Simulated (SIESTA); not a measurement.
The system is NiO2.

```
CELL_PARAMETERS angstrom
2.43770 -1.40705 0.00000
2.43770 1.40705 0.00000
-1.60732 0.00000 4.52531
ATOMIC_POSITIONS crystal
Ni 0.00000 0.00000 0.00000
O 0.26200 0.26200 0.76900
O 0.73800 0.73800 0.23100
```

Base run:

```yaml
Program: SIESTA 5.4.2
Functional: LDA
Potentials_or_basis: PseudoDojo 0.4 standard (LDA files)
Basis: DZP (energy shift 0.003 Ry; two zetas on semicore shells)
Grid_cutoff: 800 Ry
Energy_shift: 0.003 Ry
k_mesh: 11 × 11 × 6
Occupations: fermi-dirac, width 0.05 eV
Spin: collinear spin, ferromagnetic start
Starting_moments: "[1.0, 0.0, 0.0] μB"
```

Its results: band gap on the k mesh 0.55 eV, indirect (least direct gap 0.71 eV); pressure -22.3 GPa; net moment 0.00 μB per cell; largest force 2.078 eV/Å.

The run is repeated on the same cell with these changes: functional from LDA to PBEsol; potentials or basis from PseudoDojo 0.4 standard (LDA files) to PseudoDojo 0.4 standard (PBEsol files). What comes out?

Band gap on the k mesh 0.60 eV, indirect (least direct gap 0.76 eV); pressure -16.2 GPa; net moment 0.00 μB per cell; largest force 1.768 eV/Å.

Caveats: short orbitals over semicore shells can move pressures by several GPa; the basis of atomic orbitals isn't converged, which shifts pressures, moduli and gaps; forces of over 1 eV/Å show positions far from the minimum, so gaps and moduli don't describe the material at rest; so large a pressure means that the cell lies far from this level's equilibrium, or that cutoff or potentials fall short (some runs).

A k mesh can miss the band edges.

Not every run made on this cell is shown here.

Wall time of the runs with 3 atoms in the input: LDA band structure, 80 s on one thread of Arm Neoverse V2; PBEsol band structure, 96 s on one thread of Arm Neoverse V1. Launch command: `siesta NiO2.fdf > NiO2.out 2>&1`. Each time covers all that its run computed. The hosts were shared with other jobs, which can slow a run.
